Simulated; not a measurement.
HfCo: projected DOS by orbital

```xyz
2
Lattice="3.1640 0.0000 0.0000 0.0000 3.1640 0.0000 0.0000 0.0000 3.1640" Properties=species:S:1:pos:R:3 pbc="T T T"
Hf    1.5820    1.5820    1.5820
Co    0.0000    0.0000    0.0000
```

Atom numbers follow the list: Hf1, Co2.

The cell is COD entry 1525530, as deposited and not checked against the literature; nothing was relaxed.

Spin polarisation is left out, and whether a magnetic state lies lower isn't shown here.

No spin–orbit coupling, which matters for the heavy atoms here.

All numbers below come from DFT, PBE, all-electron LAPW, scalar-relativistic.

The runs use a Γ-centred 13×13×13 k mesh, Fermi–Dirac smearing of 0.08 eV, basis error target 0.5 meV/atom, no spin polarisation.

States per eV for one atom of each kind, in 0.4 eV bins named by their centres, from the Fermi level, projected on a minimal set of Löwdin-orthogonalised atomic shells; orbitals are real harmonics on the Cartesian axes, equal curves share a column, and empty bins are left out, as is all above 5.4 eV, near the top of the computed bands.

Hf1 4f:

```
# E all fz3=fxz2=fyz2=fz(x2-y2)=fxyz=fx(x2-3y2)=fy(3x2-y2)
-11.9 34.98 5.00
```

Hf1 5d:

```
# E all dz2=dx2-y2 dxz=dyz=dxy
-11.9 0.01 0.00 0.00
-6.7 0.01 0.00 0.00
-6.3 0.02 0.00 0.00
-5.9 0.03 0.01 0.01
-5.5 0.05 0.01 0.01
-5.1 0.09 0.02 0.02
-4.7 0.22 0.05 0.04
-4.3 0.55 0.05 0.15
-3.9 0.46 0.05 0.12
-3.5 0.81 0.19 0.14
-3.1 1.02 0.35 0.11
-2.7 0.48 0.16 0.05
-2.3 1.35 0.11 0.37
-1.9 0.86 0.11 0.21
-1.5 0.94 0.14 0.22
-1.1 0.23 0.03 0.05
-0.7 0.07 0.01 0.02
-0.3 0.38 0.07 0.08
0.1 0.78 0.15 0.16
0.5 1.03 0.28 0.16
0.9 1.71 0.62 0.15
1.3 0.74 0.21 0.11
1.7 1.61 0.39 0.28
2.1 0.96 0.20 0.19
2.5 1.08 0.13 0.27
2.9 0.99 0.09 0.27
3.3 0.76 0.09 0.19
3.7 0.85 0.11 0.21
4.1 1.51 0.18 0.39
4.5 1.61 0.13 0.45
4.9 0.73 0.07 0.19
5.3 0.13 0.04 0.02
```

Co2 3d:

```
# E all dz2=dx2-y2 dxz=dyz=dxy
-11.9 0.01 0.00 0.00
-5.9 0.01 0.00 0.00
-5.5 0.01 0.00 0.00
-5.1 0.02 0.00 0.01
-4.7 0.06 0.01 0.01
-4.3 0.19 0.06 0.02
-3.9 0.23 0.04 0.05
-3.5 0.69 0.19 0.10
-3.1 1.30 0.46 0.12
-2.7 1.00 0.28 0.15
-2.3 2.71 0.66 0.46
-1.9 3.84 0.25 1.11
-1.5 5.79 0.41 1.66
-1.1 1.82 0.19 0.48
-0.7 0.33 0.14 0.02
-0.3 1.36 0.64 0.02
0.1 1.33 0.60 0.04
0.5 0.87 0.37 0.04
0.9 1.05 0.46 0.04
1.3 0.30 0.12 0.02
1.7 0.35 0.05 0.09
2.1 0.17 0.01 0.05
2.5 0.15 0.01 0.05
2.9 0.14 0.00 0.05
3.3 0.14 0.00 0.05
3.7 0.18 0.00 0.06
4.1 0.30 0.00 0.10
4.5 0.24 0.00 0.08
4.9 0.08 0.00 0.03
5.3 0.03 0.00 0.01
```

Hf1 6s:

```
# E all
-7.9 0.03
-7.5 0.06
-7.1 0.08
-6.7 0.10
-6.3 0.12
-5.9 0.14
-5.5 0.16
-5.1 0.18
-4.7 0.23
-4.3 0.21
-3.9 0.12
-3.5 0.17
-3.1 0.14
-2.7 0.08
-2.3 0.02
-1.9 0.03
-1.5 0.12
-1.1 0.07
-0.7 0.03
-0.3 0.03
0.1 0.10
0.5 0.05
0.9 0.02
1.3 0.01
1.7 0.06
2.1 0.05
2.5 0.06
2.9 0.07
3.3 0.07
3.7 0.08
4.1 0.08
4.5 0.07
4.9 0.05
5.3 0.04
```

Co2 4s:

```
# E all
-7.9 0.02
-7.5 0.04
-7.1 0.05
-6.7 0.07
-6.3 0.08
-5.9 0.10
-5.5 0.11
-5.1 0.13
-4.7 0.16
-4.3 0.24
-3.9 0.14
-3.5 0.24
-3.1 0.14
-2.7 0.02
-2.3 0.03
-1.9 0.05
-1.5 0.13
-1.1 0.04
-0.7 0.02
-0.3 0.07
0.1 0.09
0.5 0.05
0.9 0.06
1.3 0.04
1.7 0.09
2.1 0.02
2.5 0.03
2.9 0.03
3.3 0.03
3.7 0.03
4.1 0.02
4.5 0.02
4.9 0.03
5.3 0.03
```

The run behind this (2 atoms in its input) took 35 s of wall time on one thread (processor not recorded). The program was a development build.
